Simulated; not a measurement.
Two inputs for Na₃CoN₆O₁₂

This input was run with an electronic-structure code:

```yaml
crystal:
  lattice:
    - [3.9050373284, 2.2545743528, 4.9623183041]
    - [-3.9050373284, 2.2545743528, 4.9623183041]
    - [0.0, -4.5091487056, 4.9623183041]
  atoms:
    - { symbol: Na, position: [0.2640178131, 0.2640178131, 0.2640178131] }
    - { symbol: Na, position: [0.7359821869, 0.7359821869, 0.7359821869] }
    - { symbol: Na, position: [0.5, 0.5, 0.5] }
    - { symbol: Co, position: [0.0, 0.0, 0.0], spin: 4.0 }
    - { symbol: "N", position: [0.1947189977, 0.1947189977, 0.8276730901] }
    - { symbol: "N", position: [0.8276730901, 0.1947189977, 0.1947189977] }
    - { symbol: "N", position: [0.1947189977, 0.8276730901, 0.1947189977] }
    - { symbol: "N", position: [0.8052810023, 0.8052810023, 0.1723269099] }
    - { symbol: "N", position: [0.8052810023, 0.1723269099, 0.8052810023] }
    - { symbol: "N", position: [0.1723269099, 0.8052810023, 0.8052810023] }
    - { symbol: O, position: [0.2772843943, 0.2772843943, 0.9113190365] }
    - { symbol: O, position: [0.9113190365, 0.2772843943, 0.2772843943] }
    - { symbol: O, position: [0.2772843943, 0.9113190365, 0.2772843943] }
    - { symbol: O, position: [0.7227156057, 0.7227156057, 0.0886809635] }
    - { symbol: O, position: [0.7227156057, 0.0886809635, 0.7227156057] }
    - { symbol: O, position: [0.0886809635, 0.7227156057, 0.7227156057] }
    - { symbol: O, position: [0.2359280718, 0.2359280718, 0.6259037748] }
    - { symbol: O, position: [0.6259037748, 0.2359280718, 0.2359280718] }
    - { symbol: O, position: [0.2359280718, 0.6259037748, 0.2359280718] }
    - { symbol: O, position: [0.7640719282, 0.7640719282, 0.3740962252] }
    - { symbol: O, position: [0.7640719282, 0.3740962252, 0.7640719282] }
    - { symbol: O, position: [0.3740962252, 0.7640719282, 0.7640719282] }
magnetization:
  spin_polarized: true
kpoints:
  mp_grid: { grid: [4, 4, 4] }
scf:
  occupations: { method: fermi_dirac, width: 0.02 }
hamiltonian:
  xc: revpbe
  pseudopotentials: { kind: paw, source: jth }
output:
  forces: true
  stress: true
  populations: true
  efg:
    quadrupole_moments_barn: { Na: 0.104, Co: 0.42, "N": 0.02044, O: -0.02558 }
    contact_densities: true
```

It converged. Of its output the block on the nuclei alone is shown, without the SCF iterations, energies, forces and stress (one atom of each set):

```
--- PAW observables at the nuclei: V_zz in 10²¹ V/m², potentials from the cell's mean, atoms counted from 1 ---
  atom   1  Na V_zz =    -1.036613   η = 0.0000   by run symmetry: allowed   C_q = -2.6068 MHz
            electrostatic potential = -976.732398 V   contact ρ = 5927.798411 e/Å³   contact ρ_s (e/Å³): all electrons -0.000002, valence -0.000002
  atom   3  Na V_zz =    -0.238599   η = 0.0000   by run symmetry: allowed   C_q = -0.6000 MHz
            electrostatic potential = -976.378880 V   contact ρ = 5927.685088 e/Å³   contact ρ_s (e/Å³): all electrons -0.000001, valence -0.000001
  atom   4  Co V_zz =    -0.224214   η = 0.0000   by run symmetry: allowed   C_q = -2.2770 MHz
            electrostatic potential = -3374.423511 V   contact ρ = 116662.435169 e/Å³   contact ρ_s (e/Å³): all electrons -0.000006, valence -0.000011
  atom   5  N  V_zz =    -6.658513   η = 0.1503   by run symmetry: allowed   C_q = -3.2909 MHz
            electrostatic potential = -504.780084 V   contact ρ = 1419.761838 e/Å³   contact ρ_s (e/Å³): all electrons +0.000002, valence +0.000002
  atom  11  O  V_zz =   -19.329166   η = 0.6597   by run symmetry: allowed   C_q = +11.9555 MHz
            electrostatic potential = -617.093893 V   contact ρ = 2166.545494 e/Å³   contact ρ_s (e/Å³): all electrons +0.000001, valence +0.000001
  atom  17  O  V_zz =   -19.431284   η = 0.7643   by run symmetry: allowed   C_q = +12.0187 MHz
            electrostatic potential = -617.193831 V   contact ρ = 2166.060790 e/Å³   contact ρ_s (e/Å³): all electrons +0.000000, valence +0.000001
```

Question: Can these gradients be trusted, and how do they compare with a run on standard settings?

Answer: As results of these settings, within the limits told below. Against the standard input the change is `hamiltonian.pseudopotentials`: {kind: paw} → {kind: paw, source: jth}; `hamiltonian.xc`: pbe → revpbe. A site carries the number of its first atom; V_zz in 10²¹ V/m².

| site | V_zz standard | η standard | V_zz here | η here |
| --- | --- | --- | --- | --- |
| Na1 | -0.97 | 0.00 | -1.04 | 0.00 |
| Na3 | -0.21 | 0.00 | -0.24 | 0.00 |
| Co | -0.47 | 0.00 | -0.22 | 0.00 |
| N | -6.62 | 0.02 | -6.66 | 0.15 |
| O11 | -19.22 | 0.66 | -19.33 | 0.66 |
| O17 | -19.33 | 0.76 | -19.43 | 0.76 |

The largest change of V_zz is on Co, from -0.47 to -0.22. The whole tensor moves most on N, by 0.46 along its most changed direction. In per cent, |V_zz| changes by +7 on Na, +1 on N, +1 on O (all sites that start above 0.5). The cutoff that the program takes moves with it, from 420 to 1440 eV. The changed run reads another set of PAW files. Its pressure is 5 GPa, against 2 GPa in the reference run. New warnings: radial quadrature taken.

On the reference run: With these PAW files V_zz is typically within 2 to 3 % of all-electron values, but misses above 10 % occur on Co. The database entry as given showed forces above 3 eV/Å or a pressure above 30 GPa, though relaxing it moves no atom far. The start moments die out, and the run ends without spin.

Of two timed runs behind this (inputs of 22 atoms), the shorter took 83 s of wall time and the longer 1.9 min, on 4 threads of Arm Neoverse V2. Launch command: `dft run input.yaml --threads 4 --pin off --max-ram 8192MiB --backend cpu --events-out ev --progress --plain --runs-dir out`. The hosts were shared, and the program was a development build.
